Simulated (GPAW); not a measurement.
# WO3 (Pmmn) in GPAW: single point with PBE

Aim: the single point of WO3 with PBE.

Program: GPAW 26.7.0. These are calculated values, not measurements. Logs are shortened: lines on timing, memory, paths and dates and some standing lists are left out, and cuts for length are marked. The log counts tension as positive stress, the text compression.

## Step 1: The cell of the first run

Symmetry: Pmmn, No. 59, orthorhombic system. The conventional cell has a = 5.303 Å, b = 5.515 Å, c = 3.935 Å, α = 90.00°, β = 90.00°, γ = 90.00°. W (site symmetry mm2) has 5 O at 1.73 to 1.93 Å as nearest neighbours. O (site symmetry mm2) has 1 W at 1.73 Å as nearest neighbours. O (site symmetry -1) has 2 W at 1.93 Å as nearest neighbours.

## Step 2: Single point, PBE (strain = 0.04)

Contents of run.py:

```python
from ase import Atoms
from ase.dft.bandgap import bandgap
from ase.io import write
from ase.units import Bohr, GPa
from gpaw import GPAW, PW
from gpaw.elf import elf_from_dft_calculation

atoms = Atoms(['W', 'W', 'O', 'O', 'O', 'O', 'O', 'O'],
              cell=[[5.515224, 0.0, 0.0],
                    [0.0, 5.3031, 0.0],
                    [0.0, 0.0, 3.9348]],
              scaled_positions=[[0.0, 0.5, 0.0664],
                                [0.5, 0.0, 0.9336],
                                [0.0, 0.5, 0.506],
                                [0.5, 0.0, 0.494],
                                [0.25, 0.25, 0.0],
                                [0.75, 0.25, 0.0],
                                [0.75, 0.75, 0.0],
                                [0.25, 0.75, 0.0]],
              pbc=True)

calc = GPAW(mode=PW(800),
            xc='PBE',
            kpts={'size': (4, 4, 5), 'gamma': True},
            occupations={'name': 'fermi-dirac', 'width': 0.05},
            nbands=55,
            convergence={'density': 1e-05, 'energy': 1e-05},
            maxiter=150,
            txt='gpaw.txt')
atoms.calc = calc
energy = atoms.get_potential_energy()
forces = atoms.get_forces()
stress = atoms.get_stress()
calc.write('gs.gpw')
write('result.traj', atoms)
print(f'Energy: {energy:.6f} eV')
print('Forces (eV/A):')
print(forces.round(4))
print('Stress (GPa):', (stress / GPa).round(3))
print('Fermi level:', round(calc.get_fermi_level(), 4), 'eV')
print(f'Gap: {bandgap(calc)[0]:.4f} eV, direct: {bandgap(calc, direct=True)[0]:.4f} eV')

# fields on the real-space grid
write('density.cube', atoms, data=calc.get_pseudo_density() * Bohr**3)
write('potential.cube', atoms, data=calc.get_electrostatic_potential())
write('elf.cube', atoms, data=elf_from_dft_calculation(calc).data)
```

Potentials or basis: GPAW PAW data sets (gpaw-data 1.2.1), pw.

Command:

```bash
$ OMP_NUM_THREADS=1 python run.py
```

gpaw.txt:

```text
__  _  _
 | _ |_)|_||  |
 |__||  | ||/\| - 26.7.0

Input parameters:
  mode=PW(ecut=800.0),
  convergence={'density': 1e-05, 'energy': 1e-05},
  kpts=MonkhorstPack(size=(4, 4, 5), gamma=True),
  maxiter=150,
  nbands=55,
  occupations=Occupations(name='fermi-dirac', width=0.05),
  xc=XC(name='PBE')

Diagonalizing LCAO Hamiltonian
Converting LCAO to pw mode
    .-------------.
   /|             |
  / |             |
 *  |   W         |
 | O|             |
 |  .-------------.
 | W   OO     O  /
 |/  O      O   /
 *-------------*

Atoms  # Å, Bohr magnetons
|   | symbol |        x |        y |        z |    initial magnetic moments |
|---|--------|----------|----------|----------|-----------------------------|
| 0 |      W | 0.000000 | 2.651550 | 0.261271 | ( 0.0000,  0.0000,  0.0000) |
| 1 |      W | 2.757612 | 0.000000 | 3.673529 | ( 0.0000,  0.0000,  0.0000) |
| 2 |      O | 0.000000 | 2.651550 | 1.991009 | ( 0.0000,  0.0000,  0.0000) |
| 3 |      O | 2.757612 | 0.000000 | 1.943791 | ( 0.0000,  0.0000,  0.0000) |
| 4 |      O | 1.378806 | 1.325775 | 0.000000 | ( 0.0000,  0.0000,  0.0000) |
| 5 |      O | 4.136418 | 1.325775 | 0.000000 | ( 0.0000,  0.0000,  0.0000) |
| 6 |      O | 4.136418 | 3.977325 | 0.000000 | ( 0.0000,  0.0000,  0.0000) |
| 7 |      O | 1.378806 | 3.977325 | 0.000000 | ( 0.0000,  0.0000,  0.0000) |

Unit cell  # Å
| periodic |        x |        y |        z |  lengths |    angles |
|----------|----------|----------|----------|----------|-----------|
|      yes | 5.515224 | 0.000000 | 0.000000 | 5.515224 | 90.000000 |
|      yes | 0.000000 | 5.303100 | 0.000000 | 5.303100 | 90.000000 |
|      yes | 0.000000 | 0.000000 | 3.934800 | 3.934800 | 90.000000 |

Number of symmetries: 4
Symmetry operations  # r_c * U_cc + t_c -> r_c
|   | kind |            matrix            |
|---|------|------------------------------|
| 0 |  E   |  1, 0, 0,  0, 1, 0,  0, 0, 1 |
| 1 |  σ   |  1, 0, 0,  0,-1, 0,  0, 0, 1 |
| 2 |  σ   | -1, 0, 0,  0, 1, 0,  0, 0, 1 |
| 3 |  C2  | -1, 0, 0,  0,-1, 0,  0, 0, 1 |

BZ-sampling:
  Number of BZ points: 80
  Number of IBZ points: 27

  Monkhorst-Pack size: [4, 4, 5]
  Monkhorst-Pack shift: [0.125, 0.125, 0.0]

K-points  # in reciprocal-cell coordinates
|     |                                coordinates |     weight |
|-----|--------------------------------------------|------------|
|   0 | (  0.00000000,   0.00000000,   0.00000000) | 0.01250000 |
|   1 | (  0.00000000,   0.00000000,   0.20000000) | 0.02500000 |
|   2 | (  0.00000000,   0.00000000,   0.40000000) | 0.02500000 |
|   3 | (  0.00000000,   0.25000000,   0.00000000) | 0.02500000 |
|   4 | (  0.00000000,   0.25000000,   0.20000000) | 0.05000000 |
|   5 | (  0.00000000,   0.25000000,   0.40000000) | 0.05000000 |
|   6 | (  0.00000000,   0.50000000,   0.00000000) | 0.01250000 |
|   7 | (  0.00000000,   0.50000000,   0.20000000) | 0.02500000 |
|   8 | (  0.00000000,   0.50000000,   0.40000000) | 0.02500000 |
|   9 | (  0.25000000,   0.00000000,   0.00000000) | 0.02500000 |
| ... |                                            |            |
|  26 | (  0.50000000,   0.50000000,   0.40000000) | 0.02500000 |

Plane wave coefficients: 5952
Cutoff: 800.0 eV

Spin-components: 1 (collinear spins)
Bands:           55
Projectors:      42
Spin-degeneracy: 2
Datatype:        complex128

Parallelization:
  kpt:    1
  domain: 1
  band:   1

Density:
  Valence electrons: 64.0
  Components: 1
  Grid points: [36 35 27]
  Charge: 0.0  # |e|

Potential:
  Grid points: [36 35 27]

species:
  W:
    name:    Tungsten
    Z:       74.0
    valence: 14
    core:    60
    charge:  0.0  # [|e|]
    compensation charges:
      type: gauss
      rc: 0.40  # [Å]
      lmax: 2
    cutoffs:
      filter: 2.36  # [Å]
      core: 3.02  # [Å]
    projectors
    | kind |    occ | energy [eV] | rcut [Å] |
    |------|--------|-------------|----------|
    |   5s |  2.000 |     -78.830 |    1.344 |
    |   6s |  2.000 |      -5.697 |    1.344 |
    |   5p |  6.000 |     -43.233 |    1.355 |
    |   6p |  0.000 |      -1.367 |    1.355 |
    |   5d |  4.000 |      -4.494 |    1.228 |
    |    d |        |      22.717 |    1.228 |

    Using partial waves for W as LCAO basis

  O:
    name:    Oxygen
    Z:       8.0
    valence: 6
    core:    2
    charge:  0.0  # [|e|]
    compensation charges:
      type: gauss
      rc: 0.21  # [Å]
      lmax: 2
    cutoffs:
      filter: 1.17  # [Å]
      core: 0.83  # [Å]
    projectors
    | kind |    occ | energy [eV] | rcut [Å] |
    |------|--------|-------------|----------|
    |   2s |  2.000 |     -23.961 |    0.688 |
    |   2p |  4.000 |      -9.029 |    0.598 |
    |    s |        |       3.251 |    0.688 |
    |    p |        |      18.182 |    0.598 |
    |    d |        |       0.000 |    0.619 |

    Using partial waves for O as LCAO basis

Reference energy: -889788.457117  # eV

eigensolver:
  PPCG
  Converge bands: occupied
  niter=2

density mixing:
  MSR1-Mixer
  Pratt-step length: 0.05
  Maximum mixing coefficient: 0.75
  Old densities: 10
  SVD Regularization: 0.005
  Good broyden scale: 1.0
  Trust region scale: 1.0
  Backstep threshold: 4.0
  History deletion threshold: 6.0
  Fourier metric: weight=20.0, sigma=0.015

occupation numbers:
  Fermi-Dirac:
    width: 0.0500  # eV

poisson solver:
  ecut: 6400.0  # eV

xc functional:
  name: PBE with 2 nearest neighbor stencil

convergence criteria:
- Maximum integral of absolute [dens]ity change: 1e-05 electrons / valence electron
- Maximum [total energy] change in last 3 cyles: 1e-05 eV / valence electron
- Maximum integral of absolute [eigenst]ate change: 4e-08 eV^2 / valence electron
maximum number of iterations: 150

SCF iterations
|iter     | |      energy | eigst |  dens |
|---------|-|-------------|-------|-------|
|iter:   1| |  -84.458132 | +0.28 |       |
|iter:   2| |  -80.390580 | -1.40 | -0.75 |
|iter:   3| |  -71.790463 | -0.61 | -0.82 |
|iter:   4| |  -71.640565 | -2.22 | -1.47 |
|iter:   5| |  -71.653624 | -2.53 | -1.68 |
|iter:   6| |  -71.628791 | -3.31 | -2.12 |
|iter:   7| |  -71.625407 | -4.19 | -2.60 |
|iter:   8| |  -71.625437 | -5.23 | -3.10 |
|iter:   9| |  -71.625443c| -6.34 | -3.61 |
|iter:  10| |  -71.625439c| -6.94 | -4.00 |
|iter:  11| |  -71.625437c| -7.57c| -4.28 |
|iter:  12| |  -71.625438c| -8.20c| -5.07c|

Converged in 12 steps
Energy contributions relative to reference atoms: (reference = -889788.457117)

Energy contributions:
  Kinetic:          42.803691
  Coulomb:         -60.848176
  Zero:              1.792659
  External:          0.000000
  Xc:              -55.373377
  Entropy:          -0.000470
  Spinorbit:         0.000000
  ----------------------------
  Free energy:     -71.625673
  Extrapolated:    -71.625438

dipole moment: (-36.264366, -34.869576, -44.124122)  # |e|*Ang

Fermi level: 3.180
Eigenvalues  # (at kpt = [0.000, 0.000, 0.000])
| band index |      eig [eV] | occ [0-2] |
|------------|---------------|-----------|
|          0 |       -71.897 |     2.000 |
|        ... |               |           |
|         24 |         0.088 |     2.000 |
|         25 |         1.196 |     2.000 |
|         26 |         1.244 |     2.000 |
|         27 |         1.334 |     2.000 |
|         28 |         1.637 |     2.000 |
|         29 |         1.781 |     2.000 |
[... 8 lines left out ...]
|         38 |         7.845 |     0.000 |
|         39 |         7.882 |     0.000 |
|        ... |               |           |
|         54 |        20.583 |     0.000 |

Gap: 0.498 eV
Transition (v -> c):
  (s=0, k=2, n=31, [0.00, 0.00, 0.40]) -> (s=0, k=0, n=32, [0.00, 0.00, 0.00])
Direct/indirect transitions are different
Direct gap: 0.506 eV
Transition at: (s=0, k=0, n=31, [0.00, 0.00, 0.00])

Forces  # eV/Ang
|        x |        y |        z |
|----------|----------|----------|
|  0.00000 |  0.00000 | -1.11352 |  # W    0
|  0.00000 |  0.00000 |  1.11341 |  # W    1
|  0.00000 |  0.00000 |  0.77871 |  # O    2
|  0.00000 |  0.00000 | -0.77878 |  # O    3
| -0.00008 |  0.00004 |  0.00003 |  # O    4
|  0.00008 |  0.00004 |  0.00003 |  # O    5
|  0.00008 | -0.00004 |  0.00003 |  # O    6
| -0.00008 | -0.00004 |  0.00003 |  # O    7

Stress tensor  # eV/Ang^3
|        x |        y |         z |
|----------|----------|-----------|
| 0.055032 | 0.000000 |  0.000000 |
| 0.000000 | 0.018114 |  0.000000 |
| 0.000000 | 0.000000 | -0.041152 |

# Writing to gs.gpw (mode='')
```

Run time: 71 s. Hardware: 1 thread of AMD EPYC 9R45 (Zen 5), shared host; peak memory 0.39 GiB.

What came out:

* Free energy: -71.6257 eV
* Pressure: -1.7 GPa
* Largest force: 1.114 eV/Å
* Band gap on the k mesh: 0.50 eV, indirect (least direct gap 0.51 eV)

Forces on the atoms (eV/Å):
```
W    0.000  0.000 -1.114
W    0.000  0.000  1.113
O    0.000  0.000  0.779
O    0.000  0.000 -0.779
O    0.000  0.000  0.000
O    0.000  0.000  0.000
O    0.000  0.000  0.000
O    0.000  0.000  0.000
```

Caveat: the density grid can change from cell to cell, which puts small steps into energies and stress; spin-orbit coupling is left out, which moves the levels of the heavy elements; an odd mesh through Γ misses points on the zone boundary, where band edges often lie; the cell was measured hot, at 1200 K; forces of over 1 eV/Å show positions far from the minimum, so gaps and moduli don't describe the material at rest.
